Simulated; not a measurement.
Infrared modes and screening in CoAgO2 (R-3m)

Perturbation theory with PBEsol in a plane-wave code on the PBEsol cell, ground state and force constants on an 8×8×8 mesh. Spin-unpolarised throughout; all numbers are computed.

The symmetry is R-3m (No. 166, trigonal); conventional cell a = 2.843 Å, c = 18.366 Å, 10.71 Å³ an atom. Around Co lie 6 O at 1.89 Å; around Ag lie 2 O at 2.12 Å; around O lie 3 Co at 1.89 Å and 1 Ag at 2.12 Å.

```cif
data_structure
_symmetry_space_group_name_H-M 'R-3m:H'
_symmetry_Int_Tables_number 166
_cell_length_a 2.8429
_cell_length_b 2.8429
_cell_length_c 18.3660
_cell_angle_alpha 90.000
_cell_angle_beta 90.000
_cell_angle_gamma 120.000
_cell_volume 128.55
loop_
_atom_site_label
_atom_site_type_symbol
_atom_site_symmetry_multiplicity
_atom_site_Wyckoff_symbol
_atom_site_fract_x
_atom_site_fract_y
_atom_site_fract_z
_atom_site_occupancy
Co1 Co 3 b 0.33333 0.66667 0.16667 1
Ag1 Ag 3 a 0.00000 0.00000 0.00000 1
O1 O 6 c 0.66667 0.33333 0.21816 1
```

Optical modes without the longitudinal term:
```json
{"ω (cm⁻¹)": "90", "degeneracy": "2", "IR intensity, summed over the level ((D/Å)²/amu)": "0.24"}
{"ω (cm⁻¹)": "278", "degeneracy": "1", "IR intensity, summed over the level ((D/Å)²/amu)": "1.32"}
{"ω (cm⁻¹)": "476", "degeneracy": "2", "IR intensity, summed over the level ((D/Å)²/amu)": "0.00"}
{"ω (cm⁻¹)": "594", "degeneracy": "2", "IR intensity, summed over the level ((D/Å)²/amu)": "21.44"}
{"ω (cm⁻¹)": "607", "degeneracy": "1", "IR intensity, summed over the level ((D/Å)²/amu)": "0.00"}
{"ω (cm⁻¹)": "625", "degeneracy": "1", "IR intensity, summed over the level ((D/Å)²/amu)": "3.51"}
```

The zone-centre optical frequencies run from 90 to 625 cm⁻¹, none imaginary (the rest of the zone wasn't tested). With the long-range field the highest mode reaches 631 cm⁻¹. By the program's warning the force constants, and with them frequencies and ε⁰, aren't converged on this mesh. Of the real levels 4 are infrared active, the strongest at 594 cm⁻¹.

The electronic dielectric tensor ε∞ is 18.44 along x and y, 23.00 along z. With the ions relaxed, ε⁰ is 20.7 along x and y, 24.3 along z. Born charges, averaged over directions: Co +1.80, Ag +1.19, O -1.50 e.

Wall times: PBE band structure (4 atoms), 5.8 s; PBE relaxation (4 atoms), 21 s; PBEsol relaxation (4 atoms), 30 s; PBEsol phonon run, 5.5 min. They ran on 2 threads of Arm Neoverse V2. Launch command: `dft run input.yaml --threads 2 --pin off --max-ram 2211MiB --backend cpu --events-out ev --progress --plain --runs-dir out`. Each time covers all that its run computed. The hosts were shared with other jobs. The program was a development build.
